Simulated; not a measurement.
Input and command of a calculation (plane waves; scalar-relativistic PAW potentials unless the input names others):

```yaml
crystal:
  lattice:
    - [0.0, 3.4275, 3.2904]
    - [3.4275, 0.0, 3.2904]
    - [3.4275, 3.4275, 0.0]
  atoms:
    - { symbol: Rb, position: [0.0, 0.0, 0.0] }
    - { symbol: Br, position: [0.5, 0.5, 0.5] }
basis:
  ecutwfc: 420
kpoints:
  mp_grid: { grid: [6, 6, 6] }
hamiltonian:
  xc: lda
scf:
  occupations: { method: gaussian, width: 0.05 }
  max_iter: [1, 2]
output:
  forces: true
  eigenvalues: true
  stress: true
```

```bash
dft run input.yaml --threads 1 --pin off --max-ram 1228MiB --backend cpu --events-out ev --progress --plain --runs-dir out
```

Q: What will the program do with this input?

A: The program refuses it, because of a value of the wrong type (scf.max_iter: not typed → [1, 2]). Without that key it is accepted.

Abridged log:
```
Error: YAML parse error: error: line 17 column 13: expected string scalar
  --> <input>:17:13
   |
15 | scf:
16 |   occupations: { method: gaussian, width: 0.05 }
17 |   max_iter: [1, 2]
   |             ^ expected string scalar
18 | output:
19 |   forces: true
   |
```